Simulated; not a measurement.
# Property card for CsCl

Computed with an electronic-structure code, DFT PBE, scalar-relativistic, plane waves, PAW.

Plane waves to 420 eV, a k mesh through Γ of 6×6×6 on the computed 2-atom cell and Gaussian smearing (0.02 eV); no spin polarisation.

The structure is relaxed at this level of theory with its symmetry kept. This rock-salt form isn't the usual stable structure of the compound.

```cif
data_structure
_symmetry_space_group_name_H-M 'Fm-3m'
_symmetry_Int_Tables_number 225
_cell_length_a 7.0753
_cell_length_b 7.0753
_cell_length_c 7.0753
_cell_angle_alpha 90.000
_cell_angle_beta 90.000
_cell_angle_gamma 90.000
_cell_volume 354.19
loop_
_atom_site_label
_atom_site_type_symbol
_atom_site_symmetry_multiplicity
_atom_site_Wyckoff_symbol
_atom_site_fract_x
_atom_site_fract_y
_atom_site_fract_z
_atom_site_occupancy
Cs1 Cs 4 a 0.00000 0.00000 0.00000 1
Cl1 Cl 4 b 0.50000 0.00000 0.00000 1
```

**Question.** Formation energy from the elements' standard states (uncorrected)?

**Answer.** -2.011 eV/atom.

**Question.** Kohn–Sham band gap?

**Answer.** 4.84 eV.

**Question.** Löwdin character of the top 1 eV of the valence band?

**Answer.** Cl 3p 95 %.

**Question.** Bader charges (e)?

**Answer.** Cs (1 in the cell) 0.85, Cl (1 in the cell) -0.85.

Spin-orbit coupling is left out, which matters for the bands of heavy elements.

Cost: 1 run of about 0.46 core-minutes, on AMD EPYC (Zen 3) (shared hosts).